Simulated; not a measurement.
A (100) slab of VN (P-6m2 (No. 187)), 10 planes, outer planes N (top) and V (bottom), with 10 atoms (V5N5) in a surface cell of A = 7.105 Å², as cut from the bulk:

```yaml
crystal:
  lattice:
    - [2.62136, 0.00000, 0.00000]
    - [0.00000, 2.71035, 0.00000]
    - [0.00000, 0.00000, 25.95374]
  atoms:
    - { symbol: V, position: [0.00000, 0.00000, 0.28898] }
    - { symbol: N, position: [0.50000, 0.00000, 0.34927] }
    - { symbol: V, position: [0.00000, 0.50000, 0.37941] }
    - { symbol: N, position: [0.50000, 0.50000, 0.43971] }
    - { symbol: V, position: [0.00000, 0.00000, 0.46985] }
    - { symbol: N, position: [0.50000, 0.00000, 0.53015] }
    - { symbol: V, position: [0.00000, 0.50000, 0.56029] }
    - { symbol: N, position: [0.50000, 0.50000, 0.62059] }
    - { symbol: V, position: [0.00000, 0.00000, 0.65073] }
    - { symbol: N, position: [0.50000, 0.00000, 0.71102] }
```

Theory: DFT PBEsol, scalar-relativistic, plane waves, PAW. Plane waves to 420 eV, a k mesh through Γ of 13×13×1 on the computed 10-atom cell and Gaussian smearing (0.10 eV); no spin polarisation. The cell repeats along c with a dipole correction in the vacuum.

Against the same 10 atoms in the bulk, the slab as cut lies 7.338 eV higher and the relaxed slab 6.408 eV higher.

**Question.** Work out the surface energy before and after relaxation.

**Answer.** The slab has two faces, so γ = (E_slab − N·E_bulk)/(2A), the mean of both. As cut: 7.338/(2 × 7.105) = 0.5164 eV/Å², and 1 eV/Å² = 16.02 J/m², so γ = 8.27 J/m². Relaxed: 6.408/(2 × 7.105) = 0.4510 eV/Å² = 7.22 J/m². Relaxation recovers 13 % of the cost of cutting.

**Question.** What is the ideal work of this cut, per area?

**Answer.** Griffith's ideal work is 2γ: 16.55 J/m² if the new faces stay rigid, 14.45 J/m² if they relax. Other cuts parallel to this plane can cost less. One thickness was run, 10 planes, so γ can still shift with it.

The reference crystal is a form of VN, which isn't its usual structure.

Wall times, where recorded: PBEsol single point (2 runs, 2 to 10 atoms), 19 to 78 s each on one thread of Intel Xeon Platinum 8259CL (Skylake/Cascade Lake); PBEsol cell relaxation (2 atoms), 1.7 min on one thread of Intel Xeon at 2.5 GHz (Skylake/Cascade Lake); PBEsol relaxation (10 atoms), 7.8 min on one thread of Intel Xeon Platinum 8259CL (Skylake/Cascade Lake). Launch command: `dft run input.yaml --threads 1 --pin off --max-ram 2560MiB --backend cpu --events-out ev --progress --plain --runs-dir out`. Each time covers all that its run computed. The hosts were shared, so the times are rough. The program was a development build.
